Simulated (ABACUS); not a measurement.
# BaGaGeH (P3m1) in ABACUS: equation of state

Aim: energy against volume of BaGaGeH in PBE, for its equilibrium volume and stiffness.

All numbers are computed with ABACUS 3.10.1; they aren't measurements. Logs are shortened: lines on timing, memory, paths and dates and some standing lists are left out, and cuts for length are marked.

## Step 1: Starting point

It takes space group P3m1 (No. 156, trigonal). Conventional cell: a = 4.334 Å, b = 4.334 Å, c = 5.189 Å, α = 90.00°, β = 90.00°, γ = 120.00°. Around Ba (site symmetry 3m) lie 3 H at 2.59 Å. Ge (site symmetry 3m) has 3 Ga at 2.56 Å as nearest neighbours. Around Ga (site symmetry 3m) lie 1 H at 1.71 Å. H (site symmetry 3m) is surrounded by 1 Ga at 1.71 Å.

## Step 2: Equation of state, PBE, 19.84 Å³/atom (volume scaled by 0.94)

Contents of INPUT:

```
INPUT_PARAMETERS
suffix              BaGaGeH
calculation         scf
basis_type          pw
pseudo_dir          ./
symmetry            1
dft_functional      pbe
ecutwfc             81
pseudo_rcut         10
nspin               1
nbands              23
ks_solver           dav
smearing_method     fd
smearing_sigma      0.00367493
scf_thr             1e-08
scf_nmax            100
mixing_type         broyden
mixing_beta         0.7
cal_force           1
cal_stress          1
kpar                4
```

Contents of STRU:

```
ATOMIC_SPECIES
Ba 137.3270 Ba.upf
Ge 72.6300 Ge.upf
Ga 69.7230 Ga.upf
H 1.0080 H.upf

LATTICE_CONSTANT
1.8897261246

LATTICE_VECTORS
4.2459180296 0.0000000000 0.0000000000
-2.1229590148 3.6770728761 0.0000000000
0.0000000000 0.0000000000 5.0835621112

ATOMIC_POSITIONS
Direct

Ba
0.0
1
0.0000000000 0.0000000000 0.0000000000 1 1 1

Ge
0.0
1
0.3333333333 0.6666666667 0.4437000000 1 1 1

Ga
0.0
1
0.6666666667 0.3333333333 0.5432000000 1 1 1

H
0.0
1
0.6666666667 0.3333333333 0.8730000000 1 1 1
```

Contents of KPT:

```
K_POINTS
0
Gamma
7 7 5 0 0 0
```

Potentials or basis: PseudoDojo NC SR 0.4.1 PBE standard, plane waves.

Command:

```
> OMP_NUM_THREADS=1 mpirun -np 4 abacus > log
```

running log:

```text
ABACUS v3.10.1

               Atomic-orbital Based Ab-initio Computation at UStc

 ------------------------------------------------------------------------------------

 READING GENERAL INFORMATION
                           global_out_dir = OUT.BaGaGeH/
                           global_in_card = INPUT
                               pseudo_dir = ./
                              orbital_dir =
                                    DSIZE = 4
                                    GSIZE = 1

 READING UNITCELL INFORMATION
                                    ntype = 4
                  lattice constant (Bohr) = 1.88973
              lattice constant (Angstrom) = 1

 READING ATOM TYPE 1
                               atom label = Ba
                      L=0, number of zeta = 1
                      L=1, number of zeta = 1
                      L=2, number of zeta = 1
             number of atom for this type = 1

 READING ATOM TYPE 2
                               atom label = Ge
                      L=0, number of zeta = 1
                      L=1, number of zeta = 1
                      L=2, number of zeta = 1
             number of atom for this type = 1

 READING ATOM TYPE 3
                               atom label = Ga
                      L=0, number of zeta = 1
                      L=1, number of zeta = 1
                      L=2, number of zeta = 1
             number of atom for this type = 1

 READING ATOM TYPE 4
                               atom label = H
                      L=0, number of zeta = 1
                      L=1, number of zeta = 1
                      L=2, number of zeta = 1
             number of atom for this type = 1

                        TOTAL ATOM NUMBER = 4
DIRECT COORDINATES
    atom                   x                   y                   z     mag                  vx                  vy                  vz
taud_Ba1            0.0000000000        0.0000000000        0.0000000000  0.0000        0.0000000000        0.0000000000        0.0000000000
taud_Ge1            0.3333333333        0.6666666667        0.4437000000  0.0000        0.0000000000        0.0000000000        0.0000000000
taud_Ga1            0.6666666667        0.3333333333        0.5432000000  0.0000        0.0000000000        0.0000000000        0.0000000000
taud_H1            0.6666666667        0.3333333333        0.8730000000  0.0000        0.0000000000        0.0000000000        0.0000000000

                          Volume (Bohr^3) = 535.598
                             Volume (A^3) = 79.3673

 Lattice vectors: (Cartesian coordinate: in unit of a_0)
             +4.24592                  +0                  +0
             -2.12296            +3.67707                  +0
                   +0                  +0            +5.08356
 Reciprocal vectors: (Cartesian coordinate: in unit of 2 pi/a_0)
             +0.23552           +0.135978                  -0
                   -0           +0.271955                  -0
                   +0                  -0           +0.196712
 The esolver type has been set to : ksdft_pw

                PAO radial cut off (Bohr) = 10

 Read in pseudopotential file is Ba.upf
                     pseudopotential type = NC
          exchange-correlation functional = PBE
                 nonlocal core correction = 1
                        valence electrons = 10
                                     lmax = 2
                           number of zeta = 3
                     number of projectors = 6
                           L of projector = 0
                           L of projector = 0
                           L of projector = 1
                           L of projector = 1
                           L of projector = 2
                           L of projector = 2
                PAO radial cut off (Bohr) = 10

 Read in pseudopotential file is Ge.upf
                     pseudopotential type = NC
          exchange-correlation functional = PBE
                 nonlocal core correction = 1
                        valence electrons = 14
                                     lmax = 2
                           number of zeta = 3
                     number of projectors = 6
                           L of projector = 0
                           L of projector = 0
                           L of projector = 1
                           L of projector = 1
                           L of projector = 2
                           L of projector = 2
                PAO radial cut off (Bohr) = 10

 Read in pseudopotential file is Ga.upf
                     pseudopotential type = NC
          exchange-correlation functional = PBE
                 nonlocal core correction = 1
                        valence electrons = 13
                                     lmax = 2
                           number of zeta = 3
                     number of projectors = 6
                           L of projector = 0
                           L of projector = 0
                           L of projector = 1
                           L of projector = 1
                           L of projector = 2
                           L of projector = 2
                PAO radial cut off (Bohr) = 10

 Read in pseudopotential file is H.upf
                     pseudopotential type = NC
          exchange-correlation functional = PBE
[... 116 lines left out ...]
(for k-lattice: )
                             BRAVAIS TYPE = 4
                     BRAVAIS LATTICE NAME = 04. Hexagonal cell
                                    ibrav = 4
                       right hand lattice = 1
                        ROTATION MATRICES = 24
                               nkstot_ibz = 32
K-POINTS REDUCTION ACCORDING TO SYMMETRY
     IBZ    DIRECT_X    DIRECT_Y    DIRECT_Z  WEIGHT  ibz2bz
       1  0.00000000  0.00000000  0.00000000  0.0041       0
       2 -0.14285714  0.14285714  0.00000000  0.0245       1
       3 -0.28571429  0.28571429  0.00000000  0.0245       2
       4 -0.42857143  0.42857143  0.00000000  0.0245       3
       5 -0.14285714  0.28571429  0.00000000  0.0245       8
       6 -0.28571429  0.42857143  0.00000000  0.0490       9
[... 22 lines left out ...]
      29 -0.28571429  0.42857143  0.40000000  0.0490     107
      30  0.42857143  0.42857143  0.40000000  0.0490     108
[... 2 further k points ...]

                               nkstot now = 32
[... K-POINTS DIRECT COORDINATES: 32 rows ...]

           k-point number in this process = 8
       minimum distributed K point number = 8
[... stars of the k points ...]

[... K-POINTS CARTESIAN COORDINATES: 8 rows ...]

[... K-POINTS DIRECT COORDINATES: 8 rows ...]

 SETUP PLANE WAVES FOR WAVE FUNCTIONS
     energy cutoff for wavefunc (unit:Ry) = 81
              fft grid for wave functions = [ 45, 45, 60 ]
                    number of plane waves = 8189
                         number of sticks = 421

 PARALLEL PW FOR WAVE FUNCTIONS
     PROC   COLUMNS(POT)             PW
        1            421           8189
 --------------- sum -------------------
        1            421           8189

 SETUP NONLOCAL PSEUDOPOTENTIALS IN PLANE WAVE BASIS
 Ba non-local projectors:
 projector 1 L=0
 projector 2 L=0
 projector 3 L=1
 projector 4 L=1
 projector 5 L=2
 projector 6 L=2
 Ge non-local projectors:
 projector 1 L=0
 projector 2 L=0
 projector 3 L=1
 projector 4 L=1
 projector 5 L=2
 projector 6 L=2
 Ga non-local projectors:
 projector 1 L=0
 projector 2 L=0
 projector 3 L=1
 projector 4 L=1
 projector 5 L=2
 projector 6 L=2
 H non-local projectors:
 projector 1 L=0
 projector 2 L=0
 projector 3 L=1
      TOTAL NUMBER OF NONLOCAL PROJECTORS = 59

 Init Non-Local PseudoPotential table :
 Init Non-Local-Pseudopotential done.

                                     npwx = 6605

 Make real space PAO into reciprocal space.
       max mesh points in Pseudopotential = 1001
     dq(describe PAO in reciprocal space) = 0.01
                                    max q = 1084

 number of pseudo atomic orbitals for Ba is 3
WARNING: norm of atomic wavefunction # 3 of atomic type Ba is 0.995853, renormalized

 number of pseudo atomic orbitals for Ge is 3
WARNING: norm of atomic wavefunction # 3 of atomic type Ge is 0.999795, renormalized
[... 5 lines left out ...]
 number of pseudo atomic orbitals for H is 1
WARNING: norm of atomic wavefunction # 1 of atomic type H is 0.999995, renormalized

 -------------------------------------------
 SELF-CONSISTENT
 -------------------------------------------
                                 init_chg = atomic

 PW ALGORITHM --------------- ION=   1  ELEC=   1--------------------------------

 Notice: Threshold on eigenvalues was too large.
 hsover_error=0.38 > DRHO=0.116571
 Origin diag ethr = 0.01
 New diag ethr = 0.000306765

 Density error is 0.117802083892
                          Error Threshold = 0.000306764764301
----------------------------------------------------------
     Energy           Rydberg                 eV
----------------------------------------------------------
 E_KohnSham     -389.0537348602      -5293.3476222802
 E_Harris       -390.3902316152      -5311.5315935061
 E_Fermi        0.7514186375         10.2235750529
----------------------------------------------------------
[... 63 lines left out ...]
 Density error is 7.67804003473e-09
                          Error Threshold = 3.25951120441e-10
----------------------------------------------------------
     Energy           Rydberg                 eV
----------------------------------------------------------
 E_KohnSham     -389.0724527335      -5293.6022920108
 E_KS(sigma->0) -389.0724514837      -5293.6022750064
 E_Harris       -389.0722693652      -5293.5997971570
 E_band         -12.8063717718       -174.2396268027
 E_one_elec     -184.6596637156      -2512.4236172958
 E_Hartree      119.7703528075       1629.5592496519
 E_xc           -99.7617692596       -1357.3285044920
 E_Ewald        -224.4213700661      -3053.4093858661
 E_entropy(-TS) -0.0000024996        -0.0000340089
 E_descf        0.0000000000         0.0000000000
 E_exx          0.0000000000         0.0000000000
 E_Fermi        0.7543502500         10.2634616877
----------------------------------------------------------

 charge density convergence is achieved
 final etot is -5293.602292 eV
 EFERMI = 10.263461688 eV

 STATE ENERGY(eV) AND OCCUPATIONS    NSPIN == 1
 1/8 kpoint (Cartesian) = 0.0000 0.0000 0.0000 (6543 pws)
       1       -17.3507     0.00816327
       2       -13.7127     0.00816327
       3       -13.7127     0.00816327
       4       -13.6281     0.00816327
       5       -13.6281     0.00816327
       6       -13.6082     0.00816327
[... 140 lines left out ...]
      22        13.1533    7.77237e-27
      23        14.3585    2.64489e-37

[... levels at 2 further k points ...]

------------------------------------------------------------------------------------------
 TOTAL-FORCE (eV/Angstrom)
------------------------------------------------------------------------------------------
                       Ba1         0.0000000000         0.0000000000        -0.0777230369
                       Ge1         0.0000000000         0.0000000000        -0.0098178609
                       Ga1         0.0000000000         0.0000000000        -0.2382397732
                        H1         0.0000000000         0.0000000000         0.3257806710
------------------------------------------------------------------------------------------

----------------------------------------------------------------
 TOTAL-STRESS (KBAR)
----------------------------------------------------------------
        56.9725461640         0.0000000000         0.0000000000
         0.0000000000        56.9725461616         0.0000000000
         0.0000000000        -0.0000000000        47.8534501356
----------------------------------------------------------------
 TOTAL-PRESSURE: 53.932847 KBAR

 --------------------------------------------
 !FINAL_ETOT_IS -5293.6022920108189282 eV
 --------------------------------------------
```

It took 17 s on 4 MPI ranks of Intel Xeon Platinum 8488C (Sapphire Rapids), shared host; peak memory 0.6 GiB.

What came out:

```
Free energy            : -5293.6023 eV
Pressure               : 5.4 GPa
Largest force          : 0.326 eV/Å
Band gap on the k mesh : 0.73 eV, indirect (least direct gap 0.80 eV)
```

Caveat: this release of the barium file is off; spin-orbit coupling is left out, which moves the levels of the heavy elements; an odd mesh through Γ misses points on the zone boundary, where band edges often lie.

## Step 3: Equation of state, PBE, 20.26 Å³/atom (volume scaled by 0.96)

INPUT is that of step 2.

STRU: that of step 2 with these lines changed.

```diff
@@ -10,5 +10,5 @@
 LATTICE_VECTORS
-4.2459180296 0.0000000000 0.0000000000
--2.1229590148 3.6770728761 0.0000000000
-0.0000000000 0.0000000000 5.0835621112
+4.2758198460 0.0000000000 0.0000000000
+-2.1379099230 3.7029686087 0.0000000000
+0.0000000000 0.0000000000 5.1193630239
```

KPT is that of step 2.

Potentials or basis: PseudoDojo NC SR 0.4.1 PBE standard, plane waves.

Command:

```
> OMP_NUM_THREADS=1 mpirun -np 4 abacus > log
```

Wall time 16 s (4 MPI ranks of Intel Xeon Platinum 8488C (Sapphire Rapids), shared host); peak memory 0.64 GiB.

The run converged. Its results:

| Item | Value |
| --- | --- |
| Free energy | -5293.6517 eV |
| Pressure | 4.0 GPa |
| Largest force | 0.273 eV/Å |
| Band gap on the k mesh | 0.70 eV, direct |

Caveat: this release of the barium file is off; spin-orbit coupling is left out, which moves the levels of the heavy elements; an odd mesh through Γ misses points on the zone boundary, where band edges often lie.

## Step 4: Equation of state, PBE, 20.69 Å³/atom (volume scaled by 0.98)

INPUT is that of step 3.

STRU: that of step 3 with these lines changed.

```diff
@@ -10,5 +10,5 @@
 LATTICE_VECTORS
-4.2758198460 0.0000000000 0.0000000000
--2.1379099230 3.7029686087 0.0000000000
-0.0000000000 0.0000000000 5.1193630239
+4.3053091906 0.0000000000 0.0000000000
+-2.1526545953 3.7285071302 0.0000000000
+0.0000000000 0.0000000000 5.1546700915
```

KPT is that of step 3.

Command:

```
> OMP_NUM_THREADS=1 mpirun -np 4 abacus > log
```

Wall time 16 s (4 MPI ranks of Intel Xeon Platinum 8488C (Sapphire Rapids), shared host); peak memory 0.64 GiB.

The run converged. Its results:

| Quantity | Value |
| --- | --- |
| Free energy | -5293.6873 eV |
| Pressure | 2.7 GPa |
| Largest force | 0.225 eV/Å |
| Band gap on the k mesh | 0.61 eV, direct |

Caveat: this release of the barium file is off; spin-orbit coupling is left out, which moves the levels of the heavy elements; an odd mesh through Γ misses points on the zone boundary, where band edges often lie.

## Step 5: Equation of state, PBE, 21.11 Å³/atom

INPUT is that of step 4.

STRU: that of step 4 with these lines changed.

```diff
@@ -10,5 +10,5 @@
 LATTICE_VECTORS
-4.3053091906 0.0000000000 0.0000000000
--2.1526545953 3.7285071302 0.0000000000
-0.0000000000 0.0000000000 5.1546700915
+4.3344000000 0.0000000000 0.0000000000
+-2.1672000000 3.7537005102 0.0000000000
+0.0000000000 0.0000000000 5.1895000000
```

KPT is that of step 4.

Command:

```
> OMP_NUM_THREADS=1 mpirun -np 4 abacus > log
```

Wall time 16 s (4 MPI ranks of Intel Xeon Platinum 8488C (Sapphire Rapids), shared host); peak memory 0.64 GiB.

It converged, with:

* Free energy: -5293.7103 eV
* Pressure: 1.6 GPa
* Largest force: 0.183 eV/Å
* Band gap on the k mesh: 0.53 eV, direct

Caveat: this release of the barium file is off; spin-orbit coupling is left out, which moves the levels of the heavy elements; an odd mesh through Γ misses points on the zone boundary, where band edges often lie.

## Step 6: Equation of state, PBE, 21.53 Å³/atom (volume scaled by 1.02)

INPUT is that of step 5.

STRU: that of step 5 with these lines changed.

```diff
@@ -10,5 +10,5 @@
 LATTICE_VECTORS
-4.3344000000 0.0000000000 0.0000000000
--2.1672000000 3.7537005102 0.0000000000
-0.0000000000 0.0000000000 5.1895000000
+4.3631054723 0.0000000000 0.0000000000
+-2.1815527362 3.7785601785 0.0000000000
+0.0000000000 0.0000000000 5.2238685513
```

KPT is that of step 5.

Potentials or basis: PseudoDojo NC SR 0.4.1 PBE standard, plane waves.

Command:

```
> OMP_NUM_THREADS=1 mpirun -np 4 abacus > log
```

It took 16 s on 4 MPI ranks of Intel Xeon Platinum 8488C (Sapphire Rapids), shared host; peak memory 0.64 GiB.

The run converged. Its results:

| Item | Value |
| --- | --- |
| Free energy | -5293.7222 eV |
| Pressure | 0.6 GPa |
| Largest force | 0.142 eV/Å |
| Band gap on the k mesh | 0.46 eV, direct |

Caveat: this release of the barium file is off; spin-orbit coupling is left out, which moves the levels of the heavy elements; an odd mesh through Γ misses points on the zone boundary, where band edges often lie.

## Step 7: Equation of state, PBE, 21.95 Å³/atom (volume scaled by 1.04)

INPUT is that of step 6.

STRU: that of step 6 with these lines changed.

```diff
@@ -10,5 +10,5 @@
 LATTICE_VECTORS
-4.3631054723 0.0000000000 0.0000000000
--2.1815527362 3.7785601785 0.0000000000
-0.0000000000 0.0000000000 5.2238685513
+4.3914381199 0.0000000000 0.0000000000
+-2.1957190600 3.8030969710 0.0000000000
+0.0000000000 0.0000000000 5.2577907261
```

KPT is that of step 6.

Command:

```
> OMP_NUM_THREADS=1 mpirun -np 4 abacus > log
```

Wall time 16 s (4 MPI ranks of Intel Xeon Platinum 8488C (Sapphire Rapids), shared host); peak memory 0.68 GiB.

Results (log left out):

```yaml
Free_energy: -5293.7241 eV
Pressure: -0.3 GPa
Largest_force: 0.106 eV/Å
Band_gap_on_the_k_mesh: 0.40 eV, direct
```

Caveat: this release of the barium file is off; spin-orbit coupling is left out, which moves the levels of the heavy elements; an odd mesh through Γ misses points on the zone boundary, where band edges often lie.

## Step 8: Equation of state, PBE, 22.37 Å³/atom (volume scaled by 1.06)

INPUT is that of step 7.

STRU: that of step 7 with these lines changed.

```diff
@@ -10,5 +10,5 @@
 LATTICE_VECTORS
-4.3914381199 0.0000000000 0.0000000000
--2.1957190600 3.8030969710 0.0000000000
-0.0000000000 0.0000000000 5.2577907261
+4.4194098175 0.0000000000 0.0000000000
+-2.2097049088 3.8273211717 0.0000000000
+0.0000000000 0.0000000000 5.2912807420
```

KPT is that of step 7.

Command:

```
> OMP_NUM_THREADS=1 mpirun -np 4 abacus > log
```

Run time: 16 s. Hardware: 4 MPI ranks of Intel Xeon Platinum 8488C (Sapphire Rapids), shared host; peak memory 0.68 GiB.

Results (log left out):

* Free energy: -5293.7170 eV
* Pressure: -1.1 GPa
* Largest force: 0.072 eV/Å
* Band gap on the k mesh: 0.35 eV, direct

Caveat: this release of the barium file is off; spin-orbit coupling is left out, which moves the levels of the heavy elements; an odd mesh through Γ misses points on the zone boundary, where band edges often lie.

## Step 9: Equation of state, PBE

Potentials or basis: PseudoDojo NC SR 0.4.1 PBE standard, plane waves.

This step only gathers the single runs of the series.

What came out:

- Equilibrium volume: 21.83 Å³/atom
- Bulk modulus at fixed shape and positions: 45 GPa
- Pressure derivative of the bulk modulus: 4.6

Energy against volume, from the lowest point:
| volume (Å³/atom) | energy (meV/atom) |
| --- | --- |
| 19.842 | 30.46 |
| 20.264 | 18.10 |
| 20.686 | 9.21 |
| 21.108 | 3.45 |
| 21.531 | 0.47 |
| 21.953 | 0.00 |
| 22.375 | 1.77 |

Caveat: this release of the barium file is off; the cell was scaled at fixed shape and fractional positions, which overstates the stiffness of a crystal with free parameters, most of all of layers and chains. The run has no spin-orbit coupling, so splittings on Ba are missing.
